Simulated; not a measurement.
## As₃Ir — electric field gradients

The cell is a Materials Project structure (computed, not necessarily an observed phase), atoms as given.

```yaml
crystal:
  lattice:
    - [-4.25932, 4.25932, 4.25932]
    - [4.25932, -4.25932, 4.25932]
    - [4.25932, 4.25932, -4.25932]
  atoms:
    - { symbol: As, position: [0.14512, 0.34787, 0.49299] }
    - { symbol: As, position: [0.65213, 0.79725, 0.14512] }
    - { symbol: As, position: [0.20275, 0.85488, 0.34787] }
    - { symbol: As, position: [0.65213, 0.50701, 0.85488] }
    - { symbol: As, position: [0.79725, 0.14512, 0.65213] }
    - { symbol: As, position: [0.34787, 0.20275, 0.85488] }
    - { symbol: As, position: [0.50701, 0.85488, 0.65213] }
    - { symbol: As, position: [0.49299, 0.14512, 0.34787] }
    - { symbol: As, position: [0.34787, 0.49299, 0.14512] }
    - { symbol: As, position: [0.14512, 0.65213, 0.79725] }
    - { symbol: As, position: [0.85488, 0.34787, 0.20275] }
    - { symbol: As, position: [0.85488, 0.65213, 0.50701] }
    - { symbol: Ir, position: [0.50000, 0.50000, 0.50000] }
    - { symbol: Ir, position: [0.50000, 0.00000, 0.00000] }
    - { symbol: Ir, position: [0.00000, 0.50000, 0.00000] }
    - { symbol: Ir, position: [0.00000, 0.00000, 0.50000] }
```

Atom numbers follow the list; atoms alike are taken as one site, whose name carries the number of the first.

Method: Kohn–Sham DFT, r2SCAN, plane waves and PAW, scalar-relativistic, 500 eV cutoff, Γ-centred 5×5×5 k-points, Fermi–Dirac smearing 0.05 eV.

Conventions: |V_zz| ≥ |V_yy| ≥ |V_xx|, η = (V_xx − V_yy)/V_zz, C_Q = eQV_zz/h.

⁷⁵As: I = 3/2, Q = 311.0 mb; ¹⁹³Ir: I = 3/2, Q = 751.0 mb. Quadrupole moments are those of Pyykkö's year-2017 table.

**Question.** What field gradients does the calculation give at each kind of site?

**Answer.** 

| site | atoms (order as listed) | first shell | V_xx, V_yy, V_zz (10²¹ V/m²) | η | C_Q (MHz) |
| --- | --- | --- | --- | --- | --- |
| As | 1, 2, 3, 4, 5, 6, … | 2 Ir at 2.46 Å, 2 As at 2.47–2.59 Å | 2.35, 11.82, -14.17 | 0.67 | -107 |
| Ir | 13, 14, 15, 16 | 6 As at 2.46 Å | 1.24, 1.24, -2.49 | 0.00 | -45.2 |

An axis of threefold or higher order runs through Ir, so V_zz lies along it and η is zero. The structure holds As–As bonds (2.47 Å).

Spin–orbit coupling is left out, which by the program's warning shifts gradients at and beside heavy atoms such as Ir by some per cent, and by up to a factor of two. With a gap of 0.4 eV under a smearing of 0.05 eV the band edges are partly filled, so small gradients can hang on the smearing and the k-mesh.

The run took 75 s of wall time (75 s of CPU time) and 1.4 GiB at its peak, on 1 thread of Arm Neoverse V2 (aarch64; 8 cores open to the job, memory cap 2.5 GiB, no GPU), a shared host with a load of 0.6 a core.
